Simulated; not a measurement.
Method: DFT PBE, scalar-relativistic, plane waves, PAW. Cutoff 420 eV, Γ-centred meshes of about 0.25 Å⁻¹ or finer for metals and 0.3 Å⁻¹ for insulators (2π included), Gaussian smearing. No spin polarisation.

A is a structure of CaAl2Ge2 on record, a measured cell (COD). B is the lowest cell that a search over 26 trial structures found without seeing A, relaxed at this level.

A.

```cif
data_structure
_symmetry_space_group_name_H-M 'P-3m1'
_symmetry_Int_Tables_number 164
_cell_length_a 4.1759
_cell_length_b 4.1759
_cell_length_c 7.1767
_cell_angle_alpha 90.000
_cell_angle_beta 90.000
_cell_angle_gamma 120.000
_cell_volume 108.38
loop_
_atom_site_label
_atom_site_type_symbol
_atom_site_symmetry_multiplicity
_atom_site_Wyckoff_symbol
_atom_site_fract_x
_atom_site_fract_y
_atom_site_fract_z
_atom_site_occupancy
Ca1 Ca 1 a 0.00000 0.00000 0.00000 1
Al1 Al 2 d 0.33333 0.66667 0.62930 1
Ge1 Ge 2 d 0.33333 0.66667 0.26217 1
```

B.

```cif
data_structure
_symmetry_space_group_name_H-M 'P-3m1'
_symmetry_Int_Tables_number 164
_cell_length_a 4.2045
_cell_length_b 4.2045
_cell_length_c 7.1599
_cell_angle_alpha 90.000
_cell_angle_beta 90.000
_cell_angle_gamma 120.000
_cell_volume 109.62
loop_
_atom_site_label
_atom_site_type_symbol
_atom_site_symmetry_multiplicity
_atom_site_Wyckoff_symbol
_atom_site_fract_x
_atom_site_fract_y
_atom_site_fract_z
_atom_site_occupancy
Ca1 Ca 1 a 0.00000 0.00000 0.00000 1
Al1 Al 2 d 0.66667 0.33333 0.62837 1
Ge1 Ge 2 d 0.66667 0.33333 0.25897 1
```

Task: Did the search find A's structure, and how do the energies compare once A is relaxed?

Result: A relaxes into the same structure; its volume changes by 1.1 % to 21.92 Å³/atom. The two are level, and the search found it.

Some types were kept out of the candidates beforehand, so the set may lack a known form.

Cost: 3 of the runs behind this (PBE cell relaxation; inputs of 5 atoms) took 26 to 31 s of wall time each, on one thread of Intel Xeon 6975P-C (Granite Rapids). Launch command: `dft run input.yaml --threads 1 --pin off --max-ram 2560MiB --backend cpu --events-out ev --progress --plain --runs-dir out`. The hosts were shared with other jobs. The program was a development build.
